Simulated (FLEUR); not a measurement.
# SnSe2 (P-3m1) in FLEUR: notebook

One crystal, SnSe2, is run at these levels: LDA exchange alone (X-alpha); tasks: band structure, equation of state.

Everything below comes from runs of FLEUR MaX-R8.1 (patched build s14). Logs are shortened: lines on timing, memory, paths and dates and some standing lists are left out, and cuts for length are marked.

## (1) The crystal as given

The structure is trigonal, space group P-3m1 (No. 164). The conventional cell has a = 3.811 Å, b = 3.811 Å, c = 6.136 Å, α = 90.00°, β = 90.00°, γ = 120.00°. Sn (site symmetry -3m) has 6 Se at 2.68 Å as nearest neighbours. Around Se (site symmetry 3m) lie 3 Sn at 2.68 Å.

## (2) Band structure, LDA exchange alone (X-alpha)

Input file inp.xml:

```xml
<?xml version="1.0" encoding="UTF-8" standalone="no"?>
<fleurInput fleurInputVersion="0.39">
   <comment>
      SnSe2                                                                                               
   </comment>
   <calculationSetup>
      <cutoffs Kmax="3.8" Gmax="11.8" GmaxXC="11.8" numbands="0"/>
      <scfLoop itmax="60" minDistance="0.00001" maxIterBroyd="15" imix="Anderson" alpha="0.05" precondParam="0.0" spinf="2.0"/>
      <coreElectrons ctail="T" frcor="F" kcrel="0" coretail_lmax="0"/>
      <xcFunctional name="x-a" relativisticCorrections="F"/>
      <magnetism jspins="1"/>
      <soc l_soc="F" theta="0.0" phi="0.0" spav="F"/>
      <expertModes spex="0" secvar="F"/>
      <geometryOptimization l_f="F" forcealpha="1.0" forcemix="BFGS" epsdisp="0.00001" epsforce="0.00001"/>
      <ldaU l_linMix="F" mixParam="0.05" spinf="1.0"/>
   </calculationSetup>
   <cell>
      <bzIntegration valenceElectrons="54.0" mode="hist" fermiSmearingEnergy="0.00183747">
         <kPointListSelection listName="default-1"/>
         <!-- k-points included here -->
         <xi:include xmlns:xi="http://www.w3.org/2001/XInclude" href="kpts.xml"> </xi:include>
      </bzIntegration>
      <!-- symmetry operations included here -->
      <xi:include xmlns:xi="http://www.w3.org/2001/XInclude" href="sym.xml"> </xi:include>
      <bulkLattice scale="1.0">
         <bravaisMatrix>
[... 31 lines left out ...]
         </electronConfig>
         <energyParameters s="4" p="4" d="4" f="4"/>
         <lo type="SCLO" l="2" n="3" eDeriv="0"/>
         <lo type="SCLO" l="0" n="4" eDeriv="2"/>
         <lo type="SCLO" l="1" n="4" eDeriv="2"/>
         <lo type="SCLO" l="3" n="4" eDeriv="2"/>
      </species>
   </atomSpecies>
   <atomGroups>
      <atomGroup species="Tin (Sn)">
         <relPos label="                   1">.0000000000 .0000000000 .0000000000</relPos>
         <force calculate="T" relaxXYZ="TTT"/>
      </atomGroup>
      <atomGroup species="Selenium (Se)">
         <relPos label="                   2">-1.000/3.000 1.000/3.000 -.2490000000</relPos>
         <relPos label="                   3">1.000/3.000 -1.000/3.000 .2490000000</relPos>
         <force calculate="T" relaxXYZ="TTT"/>
      </atomGroup>
   </atomGroups>
   <output dos="F" band="F" slice="F">
      <checks vchk="F" cdinf="F"/>
      <bandDOS minEnergy="-.5*Htr" maxEnergy="0.5*Htr" sigma="0.015" storeEVData="T"/>
      <vacuumDOS vacdos="F" integ="F" star="F" nstars="0" locx1="0.0" locy1="0.0" locx2="0.0" locy2="0.0" nstm="0" tworkf="0.0"/>
      <unfoldingBand unfoldBand="F" supercellX="1" supercellY="1" supercellZ="1"/>
      <plotting iplot="0" polar="F">
         <plot TwoD="T" vec1="  1.0  0.0  0.0" vec2="  0.0  1.0  0.0" vec3="  0.0  0.0  1.0" zero="  0.0  0.0  0.0" file="plot"/>
      </plotting>
      <chargeDensitySlicing numkpt="0" minEigenval="0.0" maxEigenval="0.0" nnne="0" pallst="F"/>
      <specialOutput eonly="F"/>
      <magneticCircularDichroism mcd="F" energyLo="-10.0" energyUp="0.0"/>
   </output>
  <!-- We include the file relax.xml here to enable relaxations (see documentation) -->
  <xi:include xmlns:xi="http://www.w3.org/2001/XInclude" href="relax.xml"> <xi:fallback/> </xi:include>
</fleurInput>
```

Input file crystal.txt:

```
SnSe2
&input cartesian=F /
3.8110000000  0.0000000000  0.0000000000
-1.9055000000  3.3004228138  0.0000000000
0.0000000000  0.0000000000  6.1360000000
1.8897261246
1.0 1.0 1.0

3
50 0.0000000000  0.0000000000  0.0000000000
34 0.6666666667  0.3333333333  0.7510000000
34 0.3333333333  0.6666666667  0.2490000000

&kpt div1=8 div2=8 div3=5 gamma=T /
```

Input file inp.xml (bands):

```
<?xml version="1.0" encoding="UTF-8" standalone="no"?>
<fleurInput fleurInputVersion="0.39">
   <comment>
      SnSe2                                                                                               
   </comment>
   <calculationSetup>
      <cutoffs Kmax="3.8" Gmax="11.8" GmaxXC="11.8" numbands="0"/>
      <scfLoop itmax="60" minDistance="0.00001" maxIterBroyd="15" imix="Anderson" alpha="0.05" precondParam="0.0" spinf="2.0"/>
      <coreElectrons ctail="T" frcor="F" kcrel="0" coretail_lmax="0"/>
      <xcFunctional name="x-a" relativisticCorrections="F"/>
      <magnetism jspins="1"/>
      <soc l_soc="F" theta="0.0" phi="0.0" spav="F"/>
      <expertModes spex="0" secvar="F"/>
      <geometryOptimization l_f="F" forcealpha="1.0" forcemix="BFGS" epsdisp="0.00001" epsforce="0.00001"/>
      <ldaU l_linMix="F" mixParam="0.05" spinf="1.0"/>
   </calculationSetup>
   <cell>
      <bzIntegration valenceElectrons="54.0" mode="hist" fermiSmearingEnergy="0.00183747">
         <kPointListSelection listName="path-1"/>
         <!-- k-points included here -->
         <xi:include xmlns:xi="http://www.w3.org/2001/XInclude" href="kpts.xml"> </xi:include>
      </bzIntegration>
      <!-- symmetry operations included here -->
      <xi:include xmlns:xi="http://www.w3.org/2001/XInclude" href="sym.xml"> </xi:include>
      <bulkLattice scale="1.0">
         <bravaisMatrix>
[... 31 lines left out ...]
         </electronConfig>
         <energyParameters s="4" p="4" d="4" f="4"/>
         <lo type="SCLO" l="2" n="3" eDeriv="0"/>
         <lo type="SCLO" l="0" n="4" eDeriv="2"/>
         <lo type="SCLO" l="1" n="4" eDeriv="2"/>
         <lo type="SCLO" l="3" n="4" eDeriv="2"/>
      </species>
   </atomSpecies>
   <atomGroups>
      <atomGroup species="Tin (Sn)">
         <relPos label="                   1">.0000000000 .0000000000 .0000000000</relPos>
         <force calculate="T" relaxXYZ="TTT"/>
      </atomGroup>
      <atomGroup species="Selenium (Se)">
         <relPos label="                   2">-1.000/3.000 1.000/3.000 -.2490000000</relPos>
         <relPos label="                   3">1.000/3.000 -1.000/3.000 .2490000000</relPos>
         <force calculate="T" relaxXYZ="TTT"/>
      </atomGroup>
   </atomGroups>
   <output dos="F" band="T" slice="F">
      <checks vchk="F" cdinf="F"/>
      <bandDOS minEnergy="-.5*Htr" maxEnergy="0.5*Htr" sigma="0.015" storeEVData="T"/>
      <vacuumDOS vacdos="F" integ="F" star="F" nstars="0" locx1="0.0" locy1="0.0" locx2="0.0" locy2="0.0" nstm="0" tworkf="0.0"/>
      <unfoldingBand unfoldBand="F" supercellX="1" supercellY="1" supercellZ="1"/>
      <plotting iplot="0" polar="F">
         <plot TwoD="T" vec1="  1.0  0.0  0.0" vec2="  0.0  1.0  0.0" vec3="  0.0  0.0  1.0" zero="  0.0  0.0  0.0" file="plot"/>
      </plotting>
      <chargeDensitySlicing numkpt="0" minEigenval="0.0" maxEigenval="0.0" nnne="0" pallst="F"/>
      <specialOutput eonly="F"/>
      <magneticCircularDichroism mcd="F" energyLo="-10.0" energyUp="0.0"/>
   </output>
  <!-- We include the file relax.xml here to enable relaxations (see documentation) -->
  <xi:include xmlns:xi="http://www.w3.org/2001/XInclude" href="relax.xml"> <xi:fallback/> </xi:include>
</fleurInput>
```

Potentials or basis: all-electron, FLAPW.

On the command line:

```sh
$ inpgen -f crystal.txt -profile fastHighL
$ # inp.xml edited to the form shown
$ fleur
$ fleur   # second run, on inp.xml (bands)
```

Output:

```text
Welcome to FLEUR        (www.flapw.de)
      MaX-Release 8.1          (www.max-centre.eu)

 ========== k-point set info ==========
 Selected k-point list: default-1
 k-point list type: mesh
 8 x 8 x 5
 Number of k points: 40

 ------------Calculation Setup---------------------------
 Number of OMP-threads    :            1
 Number of basis functions:          602
 Approximate size of matrices (H+S) per k-point:         0.005 GB
 --------------------------------------------------------
 Iteration:     1   Distance:       6.07104927 me/bohr^3
 Iteration:     2   Distance:       5.61533682 me/bohr^3
 Iteration:     3   Distance:       2.56872678 me/bohr^3
 Iteration:     4   Distance:       0.77770521 me/bohr^3
 Iteration:     5   Distance:       0.64830949 me/bohr^3
 Iteration:     6   Distance:       0.12091722 me/bohr^3
 Iteration:     7   Distance:       0.04990381 me/bohr^3
 Iteration:     8   Distance:       0.04128794 me/bohr^3
 Iteration:     9   Distance:       0.01181907 me/bohr^3
 Iteration:    10   Distance:       0.00174982 me/bohr^3
 Iteration:    11   Distance:       0.00144268 me/bohr^3
 Iteration:    12   Distance:       0.00016643 me/bohr^3
 Iteration:    13   Distance:       0.00008167 me/bohr^3
 Iteration:    14   Distance:       0.00001920 me/bohr^3
 Iteration:    15   Distance:       0.00000184 me/bohr^3

 ********************************************************************
 Run finished successfully
 Stop message:
   all done
 ********************************************************************
```

output (bands):

```text
Welcome to FLEUR        (www.flapw.de)
      MaX-Release 8.1          (www.max-centre.eu)

 ========== k-point set info ==========
 Selected k-point list: path-1
 k-point list type: path
 Number of k points: 60

 ------------Calculation Setup---------------------------
 Number of OMP-threads    :            1
 Number of basis functions:          605
 Approximate size of matrices (H+S) per k-point:         0.005 GB
 --------------------------------------------------------
 Fermi energy correction for insulators:
 No automatic correction of the Fermi energy has been performed.

 Note: Band structure data (together with different weights) is also stored in the banddos.hdf file.
       A convenient way of extracting and plotting the data from that file is by making use of the

 ********************************************************************
 Run finished successfully
 Stop message:
   Charge density postprocessing done.
 ********************************************************************
```

out.xml (last iteration):

```text
<iteration numberForCurrentRun="   15" overallNumber="   15">
         <energyParameters units="Htr">
            <atomicEP atomType="1" spin="1" branch="5s" branchLowest="-4.48" branchHighest="1.00" value="-0.0789521042"/>
            <atomicEP atomType="1" spin="1" branch="5p" branchLowest="-2.85" branchHighest="1.71" value="0.1188108441"/>
            <atomicEP atomType="1" spin="1" branch="4d" branchLowest="-16.95" branchHighest="-0.46" value="-0.5132419112"/>
            <atomicEP atomType="1" spin="1" branch="4f" branchLowest="-9.99" branchHighest="1.95" value="0.4562699856"/>
            <loAtomicEP atomType="1" spin="1" branch="4s" branchLowest="-30.54" branchHighest="-4.48" value="-4.4778327284"/>
            <loAtomicEP atomType="1" spin="1" branch="4p" branchLowest="-25.19" branchHighest="-2.85" value="-2.8617022504"/>
            <loAtomicEP atomType="1" spin="1" branch="4p" branchLowest="-25.19" branchHighest="-2.85" value="-2.8617022504"/>
            <loAtomicEP atomType="1" spin="1" branch="4d" branchLowest="-16.95" branchHighest="-0.46" value="-0.5284433049"/>
            <loAtomicEP atomType="1" spin="1" branch="4f" branchLowest="-9.99" branchHighest="1.95" value="0.4562675631"/>
            <atomicEP atomType="2" spin="1" branch="4s" branchLowest="-7.32" branchHighest="0.38" value="-0.2271977460"/>
            <atomicEP atomType="2" spin="1" branch="4p" branchLowest="-5.12" branchHighest="1.07" value="0.1073999339"/>
            <atomicEP atomType="2" spin="1" branch="4d" branchLowest="-1.46" branchHighest="2.27" value="0.3685503725"/>
            <atomicEP atomType="2" spin="1" branch="4f" branchLowest="-9.99" branchHighest="3.20" value="0.5343935633"/>
            <loAtomicEP atomType="2" spin="1" branch="3d" branchLowest="-9.99" branchHighest="-1.46" value="-1.4708739117"/>
            <loAtomicEP atomType="2" spin="1" branch="4s" branchLowest="-7.32" branchHighest="0.38" value="-0.2271977460"/>
            <loAtomicEP atomType="2" spin="1" branch="4p" branchLowest="-5.12" branchHighest="1.07" value="0.1044630030"/>
            <loAtomicEP atomType="2" spin="1" branch="4f" branchLowest="-9.99" branchHighest="3.20" value="0.5343922499"/>
         </energyParameters>
         <eigenvalues>
            <eigenvaluesAt spin="1" ikpt="1" k_x="0.00000000" k_y="0.00000000" k_z="0.00000000">
                      -4.4778270969       -2.8586811207       -2.8586811207       -2.8584534166       -1.4715091393
                      -1.4715091393       -1.4715012175       -1.4715012175       -1.4702468646       -1.4702468646
                      -1.4702405323       -1.4702405323       -1.4697831529       -1.4697699534       -0.5288126502
                      -0.5288126502       -0.5270683798       -0.5264915008       -0.5264915008       -0.2804175975
                      -0.2137948445        0.0090427467        0.2106450325        0.2106450325        0.2226853435
                       0.2226853435        0.2368078984        0.2674176691        0.3358551832        0.4019504556
                       0.4019504556        0.5275120698        0.5626848512        0.5626848512        0.5781952485
[... 44 lines left out ...]
            </mtCharges>
            <spinDependentCharge spin="1" total="54.0000000" interstitial="6.1284978" mtSpheres="47.8715022"/>
            <totalCharge value="53.9999999998"/>
         </valenceDensity>
         <coreStates atomType="     1" atomicNumber=" 50" spin="1" kinEnergy="   6214.2619820957" eigValSum="  -3694.4672352801" lostElectrons=" 0.000000">
            <state n="1" l="0" j="0.5" energy="-1063.8426519339" weight="1.0000000000"/>
            <state n="2" l="0" j="0.5" energy="-160.2098993993" weight="1.0000000000"/>
            <state n="2" l="1" j="0.5" energy="-149.7013093608" weight="1.0000000000"/>
            <state n="2" l="1" j="1.5" energy="-141.2380322372" weight="2.0000000000"/>
            <state n="3" l="0" j="0.5" energy="-30.5443617705" weight="1.0000000000"/>
            <state n="3" l="1" j="0.5" energy="-26.2694150207" weight="1.0000000000"/>
            <state n="3" l="1" j="1.5" energy="-24.7246462662" weight="2.0000000000"/>
            <state n="3" l="2" j="1.5" energy="-17.1396419334" weight="2.0000000000"/>
            <state n="3" l="2" j="2.5" energy="-16.8204464271" weight="3.0000000000"/>
         </coreStates>
         <coreStates atomType="     2" atomicNumber=" 34" spin="1" kinEnergy="   2274.9212911764" eigValSum="  -1386.8492793647" lostElectrons=" 0.000134">
            <state n="1" l="0" j="0.5" energy="-458.0875437613" weight="1.0000000000"/>
            <state n="2" l="0" j="0.5" energy="-58.4416413011" weight="1.0000000000"/>
            <state n="2" l="1" j="0.5" energy="-52.4270959907" weight="1.0000000000"/>
            <state n="2" l="1" j="1.5" energy="-50.8958620195" weight="2.0000000000"/>
            <state n="3" l="0" j="0.5" energy="-7.3192160908" weight="1.0000000000"/>
            <state n="3" l="1" j="0.5" energy="-5.2631303322" weight="1.0000000000"/>
            <state n="3" l="1" j="1.5" energy="-5.0471440836" weight="2.0000000000"/>
         </coreStates>
         <allElectronCharges>
            <spinDependentCharge spin="1" total="118.0000000" interstitial="6.1287649" mtSpheres="111.8712351"/>
            <totalCharge value="117.9999999953"/>
         </allElectronCharges>
         <totalEnergy                                    value="   -11017.0348226033" units="Htr">
            <sumOfEigenvalues                            value="    -6528.2677402996">
               <coreElectrons value="-6468.1657940095"/>
               <valenceElectrons value="-60.1019462901"/>
            </sumOfEigenvalues>
            <densityCoulombPotentialIntegral value="-17567.1667718952"/>
            <densityEffectivePotentialIntegral value="-17992.0170158823"/>
            <chargeDenXCDenIntegral value="-318.6376829967"/>
            <FockExchangeEnergyValence value="0.0000000000"/>
            <FockExchangeEnergyCore value="0.0000000000"/>
            <atomTypeDependentContributions atomType="1">
               <electronNucleiInteractionDifferentMTs value="7476.1704425317"/>
               <MadelungTerm value="-26.6224639348"/>
            </atomTypeDependentContributions>
            <atomTypeDependentContributions atomType="2">
               <electronNucleiInteractionDifferentMTs value="5841.8479781662"/>
               <MadelungTerm value="-33.9221446090"/>
            </atomTypeDependentContributions>
            <tkbTimesEntropy value="0.0000037111"/>
            <freeEnergy value="-11017.0348263144"/>
            <extrapolationTo0K value="-11017.0348244588"/>
         </totalEnergy>
         <densityConvergence units="me/bohr^3">
            <chargeDensity spin="1" distance="0.0000018364"/>
         </densityConvergence>
      </iteration>
```

Run time: 52 s. Hardware: 1 thread of Intel Xeon Platinum 8375C at 2.90GHz (Ice Lake), shared host; peak memory 0.07 GiB.

What came out:

* Free energy: -299788.7899 eV
* Band gap on the k mesh: 0.63 eV, indirect (least direct gap 0.83 eV)
* Band gap along the path: 0.56 eV, indirect (least direct gap 0.83 eV)
* Valence electrons inside the program's atomic spheres: Sn 19.65; Se 14.11 (radii Sn 2.41, Se 2.28 bohr)

Levels at the corners of the path, in eV from the valence-band top:
```csv
point,band 25,band 26,band 27,band 28,band 29,band 30
Γ,-0.43,-0.43,-0.05,0.79,2.65,4.45
M,-2.78,-1.35,-0.34,0.97,3.49,5.13
K,-3.46,-1.65,-1.65,1.18,6.48,6.48
Γ,-0.43,-0.43,-0.05,0.79,2.65,4.45
A,-0.85,-0.27,-0.27,2.27,2.62,4.17
L,-2.08,-0.94,-0.76,0.67,3.94,4.56
H,-3.87,-0.42,-0.42,2.41,4.45,4.45
A,-0.85,-0.27,-0.27,2.27,2.62,4.17
L,-2.08,-0.94,-0.76,0.67,3.94,4.56
M,-2.78,-1.35,-0.34,0.97,3.49,5.13
K,-3.46,-1.65,-1.65,1.18,6.48,6.48
H,-3.87,-0.42,-0.42,2.41,4.45,4.45
```

Core levels (eV from the Fermi level):
| atom | levels |
| --- | --- |
| 1 Sn | 1s1/2 -28955.4, 2s1/2 -4366.3, 2p1/2 -4080.4, 2p3/2 -3850.1, 3s1/2 -837.9, 3p1/2 -721.6, 3p3/2 -679.6, 3d3/2 -473.2, 3d5/2 -464.5 |
| 2 Se | 1s1/2 -12472.0, 2s1/2 -1597.1, 2p1/2 -1433.4, 2p3/2 -1391.7, 3s1/2 -205.9, 3p1/2 -150.0, 3p3/2 -144.1 |
| 3 Se | 1s1/2 -12472.0, 2s1/2 -1597.1, 2p1/2 -1433.4, 2p3/2 -1391.7, 3s1/2 -205.9, 3p1/2 -150.0, 3p3/2 -144.1 |

Caveat: spin-orbit coupling is left out, which moves the levels of the heavy elements.

[end of part 1 of 2]
